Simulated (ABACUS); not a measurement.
# MgO2 (Pa-3) in ABACUS: a series of runs, part 2 of 2

ABACUS 3.10.1. The steps go on from the part before.

### 4 Relaxation of the atoms, PBE (cell strained by +0.06 along c)

Input file run_abacus.py:

```python
"""ABACUS run from a structure file: ASE reads it, the script writes STRU, KPT and INPUT."""
import re
import subprocess
from ase.io import read
from ase.units import Bohr

atoms = read("MgO2.cif")
atoms = atoms[(-atoms.numbers).argsort(kind="stable")]  # ABACUS lists atoms element by element
pseudo = {'Mg': 'Mg.upf', 'O': 'O.upf'}
orbital = {'Mg': 'Mg_confined-atom_8au_3s2p1d.orb', 'O': 'O_confined-atom_6au_2s2p1d.orb'}
magmoms = None
kmesh = [4, 4, 4]
params = {
    'suffix': 'MgO2',
    'calculation': 'relax',
    'basis_type': 'lcao',
    'pseudo_dir': './',
    'orbital_dir': './',
    'symmetry': 1,
    'dft_functional': 'pbe',
    'ecutwfc': 100,
    'pseudo_rcut': 7,
    'nspin': 1,
    'nbands': 53,
    'ks_solver': 'genelpa',
    'smearing_method': 'fd',
    'smearing_sigma': 0.00367493,
    'scf_thr': 1e-07,
    'scf_nmax': 100,
    'mixing_type': 'broyden',
    'mixing_beta': 0.7,
    'cal_force': 1,
    'cal_stress': 1,
    'out_mul': 1,
    'relax_nmax': 60,
    'force_thr_ev': 0.02,
    'relax_method': 'cg',
    'out_stru': 1,
}

symbols = atoms.get_chemical_symbols()
elements = list(dict.fromkeys(symbols))
lines = ["ATOMIC_SPECIES"] + [f"{e} {atoms.get_masses()[symbols.index(e)]:.4f} {pseudo[e]}" for e in elements]
if orbital:
    lines += ["", "NUMERICAL_ORBITAL"] + [orbital[e] for e in elements]
lines += ["", "LATTICE_CONSTANT", f"{1 / Bohr:.10f}", "", "LATTICE_VECTORS"]
lines += [" ".join(f"{x:.10f}" for x in v) for v in atoms.cell]
lines += ["", "ATOMIC_POSITIONS", "Direct"]
for e in elements:
    lines += ["", e, "0.0", str(symbols.count(e))]
    for i, p in enumerate(atoms.get_scaled_positions(wrap=False)):
        if symbols[i] == e:
            mag = "" if magmoms is None else " mag " + " ".join(str(x) for x in (magmoms[i] if isinstance(magmoms[i], list) else [magmoms[i]]))
            lines.append(" ".join(f"{x:.10f}" for x in p) + " 1 1 1" + mag)
open("STRU", "w").write("\n".join(lines) + "\n")
open("KPT", "w").write("K_POINTS\n0\nGamma\n%d %d %d 0 0 0\n" % tuple(kmesh))
open("INPUT", "w").write("INPUT_PARAMETERS\n" + "".join(f"{k:<20s}{v}\n" for k, v in params.items()))

done = subprocess.run(['mpirun', '-np', '4', 'abacus'])
if done.returncode:
    raise SystemExit(done.returncode)
log = open("OUT.MgO2/running_relax.log").read()
print("final energy (eV):", re.findall(r"FINAL_ETOT_IS (\S+)", log))
```

Input file MgO2.cif:

```cif
data_MgO2
_cell_length_a 4.82861247
_cell_length_b 4.82861247
_cell_length_c 5.11832922
_cell_angle_alpha 90.00000000
_cell_angle_beta 90.00000000
_cell_angle_gamma 90.00000000
_space_group_name_H-M_alt 'P1'
_space_group_name_Hall 'P 1'
_space_group_IT_number 1
loop_
_space_group_symop_operation_xyz
'x,y,z'
loop_
_atom_site_label
_atom_site_type_symbol
_atom_site_symmetry_multiplicity
_atom_site_Wyckoff_symbol
_atom_site_fract_x
_atom_site_fract_y
_atom_site_fract_z
_atom_site_occupancy
Mg1 Mg 1 a 0.0000000000 0.0000000000 0.0000000000 1
Mg2 Mg 1 a 0.5000000000 0.0000000000 0.5000000000 1
Mg3 Mg 1 a 0.5000000000 0.5000000000 0.0000000000 1
Mg4 Mg 1 a 0.0000000000 0.5000000000 0.5000000000 1
O1 O 1 a 0.5894244400 0.9105755600 0.0894244400 1
O2 O 1 a 0.9105755600 0.0894244400 0.5894244400 1
O3 O 1 a 0.0894244400 0.5894244400 0.9105755600 1
O4 O 1 a 0.4105755600 0.4105755600 0.4105755600 1
O5 O 1 a 0.5894244400 0.5894244400 0.5894244400 1
O6 O 1 a 0.9105755600 0.4105755600 0.0894244400 1
O7 O 1 a 0.0894244400 0.9105755600 0.4105755600 1
O8 O 1 a 0.4105755600 0.0894244400 0.9105755600 1
```

Potentials or basis: PseudoDojo NC SR 0.4.1 PBE standard, DZP LCAO (the cutoffs set its grid).

Command:

```sh
> OMP_NUM_THREADS=1 python run_abacus.py > log
```

running log:

```text
ABACUS v3.10.1

               Atomic-orbital Based Ab-initio Computation at UStc

 ------------------------------------------------------------------------------------

 READING GENERAL INFORMATION
                           global_out_dir = OUT.MgO2/
                           global_in_card = INPUT
                               pseudo_dir = ./
                              orbital_dir = ./
                                    DSIZE = 4
                                    GSIZE = 1

 READING UNITCELL INFORMATION
                                    ntype = 2
                  lattice constant (Bohr) = 1.88973
              lattice constant (Angstrom) = 1

 READING ATOM TYPE 1
                               atom label = Mg
                      L=0, number of zeta = 3
                      L=1, number of zeta = 2
                      L=2, number of zeta = 1
             number of atom for this type = 4
[... 269 lines left out ...]
                                ParaV.nnr = 88016
                                 init_chg = atomic

 LCAO ALGORITHM --------------- ION=   1  ELEC=   1--------------------------------

 Density error is 0.109214233253
----------------------------------------------------------
     Energy           Rydberg                 eV
----------------------------------------------------------
 E_KohnSham     -739.5668209867      -10062.3228171653
 E_Harris       -734.7392394860      -9996.6402011967
 E_Fermi        0.5491188630         7.4711454162
----------------------------------------------------------
[... 153 lines left out ...]
 -------------------------------------------
 STEP OF RELAXATION : 2
 -------------------------------------------
 NEW-OLD atomic charge density approx. for the potential !

 SETUP SEARCHING RADIUS FOR PROGRAM TO SEARCH ADJACENT ATOMS
                  longest orb rcut (Bohr) = 8.000
   longest nonlocal projector rcut (Bohr) = 1.580
                     search radius (Bohr) = 19.161
              searching radius is (Bohr)) = 19.161
         searching radius unit is (Bohr)) = 1.890
                         PeriodicBoundary = 1
                        Radius(unit:lat0) = 10.140
                                   glayer = [ 4, 4, 3 ]
                             glayer_minus = [ 3, 3, 2 ]
[... 772 lines left out ...]
 Largest gradient in force is 0.001961 eV/A.
 Threshold is 0.020000 eV/A.

 Relaxation is converged!

 --------------------------------------------
 !FINAL_ETOT_IS -10066.2205346050559456 eV
 --------------------------------------------
```

INPUT:

```text
INPUT_PARAMETERS
suffix              MgO2
calculation         relax
basis_type          lcao
pseudo_dir          ./
orbital_dir         ./
symmetry            1
dft_functional      pbe
ecutwfc             100
pseudo_rcut         7
nspin               1
nbands              53
ks_solver           genelpa
smearing_method     fd
smearing_sigma      0.00367493
scf_thr             1e-07
scf_nmax            100
mixing_type         broyden
mixing_beta         0.7
cal_force           1
cal_stress          1
out_mul             1
relax_nmax          60
force_thr_ev        0.02
relax_method        cg
out_stru            1
```

What came out:

* Free energy: -10066.2205 eV
* Energy gained by relaxing: 0.5 meV/atom
* Ionic steps: 5
* Pressure after relaxing: -0.8 GPa
* Band gap on the k mesh: 3.42 eV, indirect (least direct gap 3.63 eV)
* Mulliken charges: Mg +1.21, +1.22; O -0.61 e

Forces on the atoms (eV/Å):
```
Mg   0.000  0.000  0.000
Mg   0.000  0.000  0.000
Mg   0.000  0.000  0.000
Mg   0.000  0.000  0.000
O    0.000  0.000 -0.002
O    0.000  0.000 -0.002
O    0.000  0.000  0.002
O    0.000  0.000  0.002
O    0.000  0.000 -0.002
O    0.000  0.000 -0.002
O    0.000  0.000  0.002
O    0.000  0.000  0.002
```

Step by step:
```csv
step,energy change (eV),largest force (eV/Å),pressure (GPa)
1,0.0000,0.1239,-0.59
2,-0.0046,0.0674,-0.75
3,-0.0059,0.0611,-0.88
4,-0.0056,0.0801,-0.70
5,-0.0063,0.0020,-0.80
```

Final structure:
```yaml
crystal:
  lattice:
    - [4.82861, 0.00000, 0.00000]
    - [0.00000, 4.82861, 0.00000]
    - [0.00000, 0.00000, 5.11833]
  atoms:
    - { symbol: Mg, position: [0.00000, 0.00000, 0.00000] }
    - { symbol: Mg, position: [0.50000, 0.00000, 0.50000] }
    - { symbol: Mg, position: [0.50000, 0.50000, 0.00000] }
    - { symbol: Mg, position: [0.00000, 0.50000, 0.50000] }
    - { symbol: O, position: [0.58809, 0.91129, 0.09149] }
    - { symbol: O, position: [0.91191, 0.08871, 0.59149] }
    - { symbol: O, position: [0.08809, 0.58871, 0.90851] }
    - { symbol: O, position: [0.41191, 0.41129, 0.40851] }
    - { symbol: O, position: [0.58809, 0.58871, 0.59149] }
    - { symbol: O, position: [0.91191, 0.41129, 0.09149] }
    - { symbol: O, position: [0.08809, 0.91129, 0.40851] }
    - { symbol: O, position: [0.41191, 0.08871, 0.90851] }
```

Levels at points of the mesh, in eV from the valence-band top:
```
           k point  band 41  band 42  band 43  band 44  band 45  band 46  band 47  band 48
(0.00, 0.00, 0.00)    -0.51    -0.45    -0.19     0.00     3.93     4.00     4.02     4.06
(0.50, 0.00, 0.00)    -0.71    -0.71    -0.21    -0.21     3.55     3.55     3.89     3.89
(0.00, 0.50, 0.00)    -0.70    -0.70    -0.19    -0.19     3.47     3.47     3.94     3.94
(0.50, 0.50, 0.00)    -0.57    -0.57    -0.57    -0.57     3.70     3.70     3.70     3.70
(0.00, 0.00, 0.50)    -0.79    -0.79    -0.21    -0.21     3.42     3.42     3.90     3.90
(0.50, 0.00, 0.50)    -0.52    -0.52    -0.52    -0.52     3.69     3.69     3.69     3.69
(0.00, 0.50, 0.50)    -0.53    -0.53    -0.53    -0.53     3.71     3.71     3.71     3.71
(0.50, 0.50, 0.50)    -0.58    -0.58    -0.58    -0.58     3.95     3.95     3.95     3.95
```

Caveat: the atomic orbitals were generated for these runs and aren't a published set; Mulliken charges move with the basis; the basis of atomic orbitals isn't converged, which shifts pressures, moduli and gaps.

### 5 The runs side by side

| cell | gap on the mesh (eV) | pressure (GPa) |
| --- | --- | --- |
| atoms relaxed | 3.70 | 6.6 |
| atoms relaxed from: cell strained by +0.03 along c | 3.55 | 2.5 |
| atoms relaxed from: cell strained by +0.06 along c | 3.42 | -0.8 |

Alike in all rows: task relaxation of the atoms; level PBE; potentials or basis PseudoDojo NC SR 0.4.1 PBE standard, DZP LCAO (the cutoffs set its grid); no spin polarisation; k mesh 4 × 4 × 4; cutoff (eV) 1361; smearing fermi-dirac 0.05 eV.

Caveats: the atomic orbitals were generated for these runs and aren't a published set; the basis of atomic orbitals isn't converged, which shifts pressures, moduli and gaps.

Total energies depend on the potentials used, so only differences within one code and one set of settings carry meaning.
